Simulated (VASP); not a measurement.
## TiAu under changes of volume

One of the cells (17.070 Å³/atom); the others are scaled copies at fixed shape and fractional positions:

```xyz
2
Lattice="3.2440 0.0000 0.0000 0.0000 3.2440 0.0000 0.0000 0.0000 3.2440" Properties=species:S:1:pos:R:3 pbc="T T T"
Au    0.0000    0.0000    0.0000
Ti    1.6220    1.6220    1.6220
```

Measurements of this composition are mostly on another form, of space group No. 51.

```yaml
Program: VASP 6.6.1
Functional: r2SCAN
Potentials_or_basis: VASP PAW PBE potentials, release 64 (Au, Ti_sv)
Cutoff: 520 eV
k_mesh: 8 × 8 × 8
Occupations: fermi-dirac, width 0.05 eV
Spin: no spin polarisation
```

| volume (Å³/atom) | energy over the lowest point (meV/atom) | pressure (GPa) |
| --- | --- | --- |
| 16.387 | 14.20 | 7.0 |
| 16.728 | 3.38 | 3.3 |
| 17.070 | 0.00 | 0.0 |
| 17.411 | ? | ? |
| 17.752 | 12.42 | -5.6 |

What does the run at 17.411 Å³/atom give?

Energy over the lowest point 3.25 meV/atom; pressure -3.0 GPa.

Worked out: A Birch-Murnaghan fit of order 2 (a polynomial in V^(-2/3)) to the other rows has its minimum at 17.07 Å³/atom with B0 = V·E''(V) = 156 GPa. It gives 3.20 meV/atom at 17.411 Å³/atom, against the run's 3.25, and -dE/dV = -3.0 GPa, against -3.0.

Energies are extrapolated to zero smearing.

Caveats: the PAW data sets were made with another functional, which shifts forces and pressure a little.

Run times: 5 timed runs behind this (r2SCAN equation of state; inputs of 2 atoms) needed 20 to 23 s of wall time each (median 22 s), on one MPI rank of Intel Xeon 6975P-C (Granite Rapids). Launch command: `mpirun -np 1 vasp_std > vasp.out`. The hosts were shared with other jobs.
